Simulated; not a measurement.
# As (R-3m): a series of runs

Runs on As. Level: PBEsol. Tasks: relaxation of cell and atoms.

Everything below comes from runs of the program. Logs are shortened: lines on timing, memory, paths and dates and some standing lists are left out, and cuts for length are marked.

## Step 1: The crystal as given

Symmetry: R-3m, No. 166, trigonal system. The conventional cell has a = 3.762 Å, b = 3.762 Å, c = 10.542 Å, α = 90.00°, β = 90.00°, γ = 120.00°. As (site symmetry 3m) is surrounded by 3 As at 2.51 Å.

## Step 2: Relaxation of cell and atoms, PBEsol, target pressure 5 GPa, at which the enthalpy is minimised

The input, input.yaml:

```yaml
crystal:
  lattice:
    - [1.8807968987, 1.0858785957, 3.5140619945]
    - [-1.8807968987, 1.0858785957, 3.5140619945]
    - [0.0, -2.1717571915, 3.5140619945]
  atoms:
    - { symbol: As, position: [0.226, 0.226, 0.226] }
    - { symbol: As, position: [0.774, 0.774, 0.774] }
hamiltonian:
  xc: pbesol
  pseudopotentials: { kind: paw }
kpoints:
  mp_grid: { grid: [9, 9, 9] }
scf:
  occupations: { method: fermi_dirac, width: 0.05 }
output:
  forces: true
  stress: true
  eigenvalues: true
  write_density: true
  write_potential: true
  elf: true
  volumetric_format: npy
relax:
  f_tol: 0.01
  max_steps: 40
  cell: { stress_tol: 0.05, p_target: 5.0 }
```

Potentials or basis: built-in PAW.

Launch:

```console
dft run input.yaml --threads 2 --pin off --max-ram 5632MiB --backend cpu --events-out ev --progress --plain --runs-dir out
```

Standard output:

```text
Warning: RAYON_NUM_THREADS=2 ignored (pool sized by the plan → 2); use --threads N
Engine: dft, x86_64-unknown-linux-gnu
Pseudopotentials: kind: paw
Pseudopotential: As, paw, valence charge 15, recommended cutoff 420 eV (normal), As.paw
Functional definition: PBEsol
  exchange = pbesol_x
  correlation = pbesol_c
Crystal: 2 atoms, lattice volume = 43.061 Å³
Basis set: ecut = 420 eV, 845 PW (Γ), exchange–correlation on 60×60×60 points (8 copies of the dense FFT grid, shifted against one another)
Bands: 19, of which v1, the nominal top of the filled ones, is band 15 counted from 1 (14 counted from 0)
Symmetry: 12 space group operations
Space group: R-3m (ITA 166), of the structure as read, at distance tolerance 3.5e-5 Å
k-points: 85 of 729
Non-local potential: As, projectors of the file, l = 0: 2, l = 1: 2, l = 2: 3, l = 3: 1
PAW form: soft (Blöchl's): semilocal exchange-correlation on the pseudo side does not see the compensation charge
PAW frozen core: As, regenerated for the run's functional, and the local potential with it (the file was generated under x = pbe(κ = 0.804, μ = 0.2195149727645171), c = pbe(β = 0.06672455060314922))
PAW one-centre angular grid: As, 590 points (default); XC on 64 Gauss nodes
Initial density: superposition of atomic densities (neutral atoms: chi_scale 0, normalization atom), corrected by the library's trained network
Initial wavefunctions: pseudopotential atomic-orbital guess
Functional: x = pbesol(κ = 0.804, μ = 0.12345679012345678), c = pbesol(β = 0.046)
SCF iter   1: F=—  HF=-9626.038410 eV  |F-HF|=—  |Δ(HF+E_count)|=         —  Δρ=1.97e-3  dr2=1.51e-3  ethr=1.77e-3  ⟨swp⟩=5.9  Hψ=7695  notcnv=0
preconditioner: auto → Kerker (q_TF=auto, 2.569 Å⁻¹)  [metal: Δε(μ)=0.066 eV  Ē_g=10.232 eV  σ=0.050 eV  W_gap=0.31  n_scr=14 (ndim 8)  ℏωp=17.9 eV  f_vac=0.007  D(μ)=0.19/eV (n_scr^D=0)]
SCF iter   2: F=—  HF=-9626.037745 eV  |F-HF|=—  |Δ(HF+E_count)|=   6.65e-4  Δρ=1.27e-3  dr2=6.73e-4  ethr=5.03e-6  ⟨swp⟩=2.1  Hψ=3572  notcnv=0
SCF iter   3: F=—  HF=-9626.037789 eV  |F-HF|=—  |Δ(HF+E_count)|=   4.39e-5  Δρ=4.51e-4  dr2=1.28e-4  ethr=2.24e-6  ⟨swp⟩=2.6  Hψ=2031  notcnv=0
SCF iter   4: F=—  HF=-9626.037794 eV  |F-HF|=—  |Δ(HF+E_count)|=   4.29e-6  Δρ=1.07e-4  dr2=5.30e-6  ethr=4.26e-7  ⟨swp⟩=2.9  Hψ=2831  notcnv=0
SCF iter   5: F=—  HF=-9626.037794 eV  |F-HF|=—  |Δ(HF+E_count)|=   3.96e-7  Δρ=4.67e-5  dr2=5.28e-7  ethr=1.77e-8  ⟨swp⟩=2.0  Hψ=2891  notcnv=0
SCF iter   6: F=—  HF=-9626.037793 eV  |F-HF|=—  |Δ(HF+E_count)|=   1.31e-6  Δρ=1.22e-5  dr2=5.59e-8  ethr=3.33e-10  ⟨swp⟩=9.0  Hψ=13597  notcnv=0
SCF iter   7: F=-9626.037793 eV  HF=-9626.037793 eV  |F-HF|=4.38e-10  |Δ(HF+E_count)|=   2.91e-8  Δρ=2.40e-6  dr2=4.52e-9  ethr=1.86e-10  ⟨swp⟩=7.2  Hψ=9699  notcnv=0
SCF 1 converged in 7 iterations: F = -9626.037793 eV  dr2 = 4.52e-9
relax step   1: F+E_penalty+E_count = -9626.03779261 eV  Δ(F+E_penalty+E_count) = +0.000e0 eV  max|allowed force component| = 3.703e-1 eV/Å  Δτ_max = 0.0000 Å  P = +0.269 GPa  Ω = 43.061 Å³  (7 SCF iters, dr2 threshold 1.00e-7 eV, accepted)
Crystal: 2 atoms, lattice volume = 38.319 Å³
Basis set: ecut = 420 eV, 731 PW (Γ), exchange–correlation on 60×60×60 points (8 copies of the dense FFT grid, shifted against one another)
Initial density: handed on by an earlier stage of this run
Initial wavefunctions: those handed on with the density
iter 1 solved again at ethr=2.89e-5 eV; its pass at ethr=3.10e-3 eV (dr2=8.68e-3 eV) is discarded
SCF iter   1: F=—  HF=-9625.976657 eV  |F-HF|=—  |Δ(HF+E_count)|=         —  Δρ=6.51e-3  dr2=8.68e-3  ethr=2.89e-5  ⟨swp⟩=1.0  Hψ=9383  notcnv=0
preconditioner: auto → none  [insulator: Δε(μ)=0.124 eV  Ē_g=10.722 eV  σ=0.050 eV  W_gap=0.54  n_scr=14 (ndim 8)  ℏωp=19.0 eV  f_vac=0.000  D(μ)=0.31/eV (n_scr^D=0)  ε∞_Penn≈4.1]
SCF iter   2: F=—  HF=-9625.975034 eV  |F-HF|=—  |Δ(HF+E_count)|=   1.62e-3  Δρ=2.77e-3  dr2=1.05e-3  ethr=2.89e-5  ⟨swp⟩=2.2  Hψ=2402  notcnv=0
SCF iter   3: F=—  HF=-9625.975233 eV  |F-HF|=—  |Δ(HF+E_count)|=   1.99e-4  Δρ=7.81e-4  dr2=8.44e-5  ethr=3.49e-6  ⟨swp⟩=1.4  Hψ=1729  notcnv=0
SCF iter   4: F=—  HF=-9625.975271 eV  |F-HF|=—  |Δ(HF+E_count)|=   3.76e-5  Δρ=6.66e-5  dr2=9.54e-7  ethr=2.81e-7  ⟨swp⟩=2.4  Hψ=2819  notcnv=0
iter 5 did not close the SCF: its close was put off for the readings that it lacked (scf_convergence_deferred on its scf_iter line)
SCF iter   5: F=-9625.975271 eV  HF=-9625.975271 eV  |F-HF|=6.26e-10  |Δ(HF+E_count)|=   2.31e-7  Δρ=5.45e-6  dr2=3.60e-9  ethr=3.18e-9  ⟨swp⟩=2.1  Hψ=1880  notcnv=0
SCF iter   6: F=-9625.975271 eV  HF=-9625.975271 eV  |F-HF|=5.38e-10  |Δ(HF+E_count)|=   1.70e-9  Δρ=5.96e-7  dr2=1.03e-10  ethr=1.20e-11  ⟨swp⟩=4.1  Hψ=8628  notcnv=0
[... 35 lines left out ...]
Crystal: 2 atoms, lattice volume = 38.704 Å³
iter 1 solved again at ethr=3.02e-9 eV; its pass at ethr=3.10e-3 eV (dr2=9.06e-7 eV) is discarded
SCF iter   1: F=—  HF=-9626.012546 eV  |F-HF|=—  |Δ(HF+E_count)|=         —  Δρ=7.28e-5  dr2=1.02e-6  ethr=3.02e-9  ⟨swp⟩=3.0  Hψ=10442  notcnv=0
preconditioner: auto → Kerker (q_TF=auto, 2.615 Å⁻¹)  [metal: Δε(μ)=0.029 eV  Ē_g=10.690 eV  σ=0.050 eV  W_gap=0.14  n_scr=14 (ndim 8)  ℏωp=18.9 eV  f_vac=0.000  D(μ)=0.28/eV (n_scr^D=0)]
SCF iter   2: F=—  HF=-9626.012546 eV  |F-HF|=—  |Δ(HF+E_count)|=   3.47e-9  Δρ=4.39e-5  dr2=4.19e-7  ethr=3.02e-9  ⟨swp⟩=1.0  Hψ=1615  notcnv=0
SCF iter   3: F=—  HF=-9626.012546 eV  |F-HF|=—  |Δ(HF+E_count)|=   4.78e-9  Δρ=5.52e-6  dr2=1.60e-8  ethr=1.40e-9  ⟨swp⟩=2.8  Hψ=2914  notcnv=0
SCF iter   4: F=-9626.012546 eV  HF=-9626.012546 eV  |F-HF|=2.63e-9  |Δ(HF+E_count)|=   9.54e-9  Δρ=3.61e-6  dr2=6.67e-9  ethr=4.51e-11  ⟨swp⟩=7.0  Hψ=9612  notcnv=0
SCF 6 converged in 4 iterations: F = -9626.012546 eV  dr2 = 6.67e-9
relax step   6: F+E_penalty+E_count = -9626.01254609 eV  Δ(F+E_penalty+E_count) = -1.177e-3 eV  max|allowed force component| = 1.863e-3 eV/Å  Δτ_max = 0.0008 Å  P = +4.981 GPa  Ω = 38.704 Å³  energy of the carried Pulay correction = +6.968e-4 eV  (4 SCF iters, dr2 threshold 1.35e-8 eV, accepted)
Basis set: ecut = 420 eV, 761 PW (Γ), exchange–correlation on 54×54×54 points (8 copies of the dense FFT grid, shifted against one another)
Initial wavefunctions: pseudopotential atomic-orbital guess (no wavefunctions were taken with the density)
iter 1 solved again at ethr=1.53e-8 eV; its pass at ethr=3.10e-3 eV (dr2=4.60e-6 eV) is discarded
SCF iter   1: F=—  HF=-9626.011968 eV  |F-HF|=—  |Δ(HF+E_count)|=         —  Δρ=6.73e-5  dr2=3.94e-7  ethr=1.53e-8  ⟨swp⟩=2.7  Hψ=11260  notcnv=0
SCF iter   2: F=—  HF=-9626.011968 eV  |F-HF|=—  |Δ(HF+E_count)|=   1.90e-7  Δρ=4.58e-5  dr2=3.05e-7  ethr=1.31e-9  ⟨swp⟩=2.0  Hψ=2893  notcnv=0
SCF iter   3: F=—  HF=-9626.011968 eV  |F-HF|=—  |Δ(HF+E_count)|=   4.64e-8  Δρ=2.03e-5  dr2=7.27e-8  ethr=1.02e-9  ⟨swp⟩=1.0  Hψ=1615  notcnv=0
SCF iter   4: F=—  HF=-9626.011968 eV  |F-HF|=—  |Δ(HF+E_count)|=   2.72e-8  Δρ=2.66e-6  dr2=2.29e-9  ethr=2.42e-10  ⟨swp⟩=3.0  Hψ=2911  notcnv=0
SCF iter   5: F=—  HF=-9626.011968 eV  |F-HF|=—  |Δ(HF+E_count)|=  3.31e-10  Δρ=3.93e-7  dr2=7.11e-11  ethr=7.63e-12  ⟨swp⟩=2.0  Hψ=2893  notcnv=0
SCF iter   6: F=-9626.011968 eV  HF=-9626.011968 eV  |F-HF|=1.82e-12  |Δ(HF+E_count)|=  1.46e-11  Δρ=1.01e-7  dr2=4.36e-12  ethr=1.00e-12  ⟨swp⟩=5.0  Hψ=6241  notcnv=0
SCF 7 converged in 6 iterations: F = -9626.011968 eV  dr2 = 4.36e-12
relax step   7: F+E_penalty+E_count = -9626.01196826 eV  Δ(F+E_penalty+E_count) = +5.778e-4 eV  max|allowed force component| = 2.004e-3 eV/Å  Δτ_max = 0.0000 Å  P = +4.976 GPa  Ω = 38.704 Å³  stress off target by 2.48e-2 GPa  SCF on the basis re-selected at this cell (its energy is not comparable with the rows above)  (6 SCF iters)
basis re-selected at this cell: Δ(F+E_penalty+E_count) = +5.778e-4 eV, ΔP = -0.005 GPa vs the last step (what re-selecting the basis moved, of the pressure what is left beyond the Pulay correction that the steps carried, after the strain that the cell walked since its last selection, with what the two solves' SCF thresholds leave and, on support functions, any second-order correction that the steps lacked; it is no measure of the basis error at this ecutwfc). The dense FFT grid was sized anew with the basis: this SCF ran on 27×27×27 points, the steps before it on 30×30×30, so part of this shift can come from that change (see relax.cell in the input reference). This SCF's stress stands 2.48e-2 GPa from its target on what of the cell is left free (relax.cell.stress_tol is 5.00e-2 GPa) and its largest allowed force component is 2.00e-3 eV/Å (relax.f_tol is 1.00e-2 eV/Å): within both
SCF converged after 6 iterations
Free energy (F): -9626.011968 eV
Harris-Foulkes:  -9626.011968 eV  (|F-HF|=1.82e-12)
Internal energy: -9626.009816 eV  (E = F + TS)
E sigma→0 (E₀):  -9626.010892 eV
Entropy (-TS):   -0.002152 eV (-1.076 meV/atom)
Fermi energy:    12.390033 eV
--- Per-component energies (eV) ---
  E_band       = -423.455657
  E_kinetic    = 207.434061
  E_local      = -3102.619255  (includes V_loc(G=0)·N_el)
  E_nonlocal   = -1336.546262
  E_hartree    = 1752.350626
  E_xc         = -158.672596
  E_vxc        = -160.101797  (∫ρ·V_xc dr)
  E_paw        = -3585.056239  (= ΣΔE_a)
  E_vpaw       = 463.676289  (= ΣTr[D̂ρ^β])
  E_aug_tail   = 0.000015  (compensation charges beyond the density's cutoff)
  E_ewald      = -3404.833022
  E_core_change = 1.932857  (= ΣΔE_core)
  E_smearing   = -0.002152  (= −TS)
  E_closure    = 0.000000  (closes the sum)
  Σ components = -9626.011968   (vs F -9626.011968, Δ=0.00e0)
--- Forces (eV/Å), atoms counted from 1 ---
  atom   1  As     0.00000000     0.00000000    -0.00200389
  atom   2  As     0.00000000    -0.00000000     0.00200389
  max |Σ_I F_I| component: 5.78e-19 eV/Å
--- Stress (GPa, compression-positive) ---
        4.975244       0.000000       0.000000
       -0.000000       4.975244      -0.000000
       -0.000000      -0.000000       4.977372
  P = ⅓ Tr σ = 4.9760 GPa (49.760 kbar)
--- Band table (eV; the first three rows and the last of 85) ---
  k-point 0: bands = ["-24.0624", "-24.0624", "-24.0082", "-24.0082", "-23.9846", "-23.9319", "-23.9319", "-23.9222", "-23.8797", "-23.8797", "-3.3969", "7.2527", "9.9051", "10.1191", "10.1191", "14.9005", "15.7753", "15.7753", "18.5209"]
  k-point 1: bands = ["-24.0591", "-24.0578", "-24.0065", "-24.0054", "-23.9827", "-23.9340", "-23.9332", "-23.9246", "-23.8840", "-23.8832", "-3.2187", "6.3544", "9.9143", "10.0623", "10.5091", "14.8449", "15.3488", "15.3704", "17.9382"]
  k-point 2: bands = ["-24.0503", "-24.0448", "-24.0018", "-23.9974", "-23.9772", "-23.9400", "-23.9374", "-23.9312", "-23.8956", "-23.8929", "-2.6876", "4.6085", "9.8848", "9.9495", "11.0460", "14.1558", "14.3533", "14.4067", "18.2211"]
  k-point 84: bands = ["-24.0306", "-24.0300", "-23.9947", "-23.9934", "-23.9707", "-23.9414", "-23.9402", "-23.9356", "-23.9150", "-23.9148", "-1.1111", "1.4782", "8.7357", "10.0228", "11.3552", "13.0608", "13.4618", "15.3600", "20.5516"]
--- Relaxed structure (6 steps of the walk, 6 accepted, 1 SCFs on fresh bases) ---
  F+E_penalty+E_count = -9626.01196826 eV   max|allowed force component| = 2.004e-3 eV/Å   (the final SCF, on the basis selected at the relaxed cell)
  cell:  # Å, volume = 38.7038 Å³
    - [1.8636424045872266, 1.0759744439463799, 3.216898183040921]
    - [-1.8636424045872266, 1.0759744439463799, 3.216898183040921]
    - [-2.2077406100515943e-33, -2.1519488879385316, 3.2168981830256116]
  atoms:
    - { symbol: As, position: [0.23346283443279445, 0.23346283443279445, 0.23346283443279445] }
    - { symbol: As, position: [0.7665371655672056, 0.7665371655672056, 0.7665371655672055] }
```

Run time: 13 s. Hardware: 2 threads of AMD EPYC 7R43 (Zen 3), shared host; peak memory 0.44 GiB.

What came out:

- Free energy: -9626.0120 eV
- Relaxed volume: 19.35 Å³/atom
- Relaxed cell: a = 3.870 Å, b = 3.870 Å, c = 3.870 Å, α = 57.57°, β = 57.57°, γ = 57.57°
- Space group after relaxing (to 0.05 Å): R-3m (No. 166)
- Energy change on relaxing (the enthalpy is what falls): +12.9 meV/atom
- Ionic steps: 7
- Pressure after relaxing: 5.0 GPa
- Band gap on the k mesh: none (metal or under the smearing width)

Forces on the atoms (eV/Å):
```
As   0.000  0.000 -0.002
As   0.000  0.000  0.002
```

The path:
| step | energy change (eV) | largest force (eV/Å) | volume (Å³) |
| --- | --- | --- | --- |
| 1 | 0.0000 | 0.3703 | 43.06 |
| 2 | 0.0625 | 0.1249 | 38.32 |
| 3 | 0.0318 | 0.0589 | 38.63 |
| 4 | 0.0295 | 0.0317 | 38.60 |
| 5 | 0.0264 | 0.0044 | 38.67 |
| 6 | 0.0252 | 0.0019 | 38.70 |
| 7 | 0.0258 | 0.0020 | 38.70 |

Final structure:
```xyz
2
Lattice="1.8636 1.0760 3.2169 -1.8636 1.0760 3.2169 0.0000 -2.1519 3.2169" Properties=species:S:1:pos:R:3 pbc="T T T"
As    0.0000    0.0000    2.2531
As    0.0000    0.0000    7.3976
```

Caveat: the plane-wave basis is chosen anew once the cell has moved, so the energies of steps on either side of that aren't comparable; the PAW data sets come from PBE, with cores solved anew for the run's functional, which leaves a small shift of forces and pressure.

## Step 3: Relaxation of cell and atoms, PBEsol, target pressure 10 GPa, at which the enthalpy is minimised

input.yaml: that of step 2 with these lines changed.

```diff
@@ -19,6 +19,2 @@
   eigenvalues: true
-  write_density: true
-  write_potential: true
-  elf: true
-  volumetric_format: npy
 relax:
@@ -26,2 +22,2 @@
   max_steps: 40
-  cell: { stress_tol: 0.05, p_target: 5.0 }
+  cell: { stress_tol: 0.05, p_target: 10.0 }
```

Potentials or basis: built-in PAW.

Launch:

```console
dft run input.yaml --threads 2 --pin off --max-ram 5632MiB --backend cpu --events-out ev --progress --plain --runs-dir out
```

Wall time 17 s (2 threads of AMD EPYC 7R43 (Zen 3), shared host); peak memory 0.41 GiB.

It converged, with:

```
Free energy                                            : -9625.9158 eV
Relaxed volume                                         : 18.30 Å³/atom
Relaxed cell                                           : a = 3.777 Å, b = 3.777 Å, c = 3.777 Å, α = 58.27°, β = 58.27°, γ = 58.27°
Space group after relaxing (to 0.05 Å)                 : R-3m (No. 166)
Energy change on relaxing (the enthalpy is what falls) : +61.0 meV/atom
Ionic steps                                            : 7
Pressure after relaxing                                : 10.0 GPa
Largest force after relaxing                           : 0.005 eV/Å
Band gap on the k mesh                                 : none (metal or under the smearing width)
```

Forces in eV/Å, atoms in the order of the input:
```
As   0.000  0.000 -0.005
As   0.000  0.000  0.005
```

Step by step:
| step | energy change (eV) | largest force (eV/Å) | volume (Å³) |
| --- | --- | --- | --- |
| 1 | 0.0000 | 0.3703 | 43.06 |
| 2 | 0.0865 | 0.0237 | 37.84 |
| 3 | 0.1587 | 0.0087 | 36.12 |
| 4 | 0.1294 | 0.0062 | 36.47 |
| 5 | 0.1212 | 0.0075 | 36.59 |
| 6 | 0.1211 | 0.0043 | 36.60 |
| 7 | 0.1220 | 0.0046 | 36.60 |

Final structure:
```cif
data_structure
_symmetry_space_group_name_H-M 'P 1'
_symmetry_Int_Tables_number 1
_cell_length_a 3.7772
_cell_length_b 3.7772
_cell_length_c 3.7772
_cell_angle_alpha 58.268
_cell_angle_beta 58.268
_cell_angle_gamma 58.268
_cell_volume 36.60
loop_
_atom_site_label
_atom_site_type_symbol
_atom_site_fract_x
_atom_site_fract_y
_atom_site_fract_z
_atom_site_occupancy
As1 As 0.23610 0.23610 0.23610 1
As2 As 0.76390 0.76390 0.76390 1
```

Levels at points of the mesh, in eV from the Fermi level:
```
           k point  band 11  band 12  band 13  band 14  band 15  band 16  band 17  band 18  band 19
(0.00, 0.00, 0.00)   -16.24    -4.70    -2.53    -2.34    -2.34     2.92     3.67     3.67     5.95
```

Caveat: the volume moved by over 15 %; the plane-wave basis is chosen anew once the cell has moved, so the energies of steps on either side of that aren't comparable; the PAW data sets come from PBE, with cores solved anew for the run's functional, which leaves a small shift of forces and pressure.
